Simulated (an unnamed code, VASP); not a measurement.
## Two plane-wave programs on ScAl

File INCAR:

```
PREC = Accurate
ENCUT = 520
EDIFF = 1E-7
ISMEAR = -1
SIGMA = 0.05
LREAL = False
LASPH = True
NELM = 100
ALGO = Normal
ISIF = 2
LWAVE = False
LCHARG = False
GGA = PE
NBANDS = 14
```

Contents of KPOINTS:

```
regular mesh
0
Gamma
  8 8 8
```

File POSCAR:

```
ScAl
1.0
    3.3015470325      0.0000000000      0.0000000000
    0.0000000000      3.3015470325      0.0000000000
    0.0000000000      0.0000000000      3.3015470325
Sc Al
1 1
Direct
    0.5000000000      0.5000000000      0.5000000000
    0.0000000000      0.0000000000      0.0000000000
```

The input input.yaml:

```yaml
crystal:
  lattice:
    - [3.3015470325, 0.0, 0.0]
    - [0.0, 3.3015470325, 0.0]
    - [0.0, 0.0, 3.3015470325]
  atoms:
    - { symbol: Sc, position: [0.5, 0.5, 0.5] }
    - { symbol: Al, position: [0.0, 0.0, 0.0] }
hamiltonian:
  xc: pbe
  pseudopotentials: { kind: paw }
kpoints:
  mp_grid: { grid: [8, 8, 8] }
scf:
  occupations: { method: fermi_dirac, width: 0.05 }
output:
  forces: true
  stress: true
  eigenvalues: true
```

Change from the starting cell: volume scaled by 0.94.

Alike in both runs: task single point; functional PBE; k mesh 8 × 8 × 8; occupations fermi-dirac, width 0.05 eV; no spin polarisation.

```csv
,VASP,unnamed code
version,VASP 6.6.1,unnamed code
potentials or method,"VASP PAW PBE potentials, release 64 (Sc_sv, Al)",unnamed-code PAW
plane-wave cutoff (eV),520,420
valence electrons in the cell,14,14
```

The unnamed code gave:

- gap on the k mesh at the Fermi level (eV): none
- pressure (GPa): 6.1

Which values does VASP return?

gap on the k mesh at the Fermi level (eV): none; pressure (GPa): 6.3.

A gap of «none» marks a metal or a gap that the smearing closes. With one functional, cell and mesh, what is left measures potentials, basis and numerics.

Cost of the runs:

- unnamed code: 0.69 s of wall time on 2 threads of an Intel Xeon Platinum 8375C (Ice Lake), started by `dft run input.yaml --threads 2 --pin off --max-ram 5120MiB --backend cpu --events-out ev --progress --plain --runs-dir out`.

Each time is that of a single run on a host shared with other jobs, which can slow it. A time includes anything else that the run computed. The unnamed code was a development build. These times show the scale of the cost.
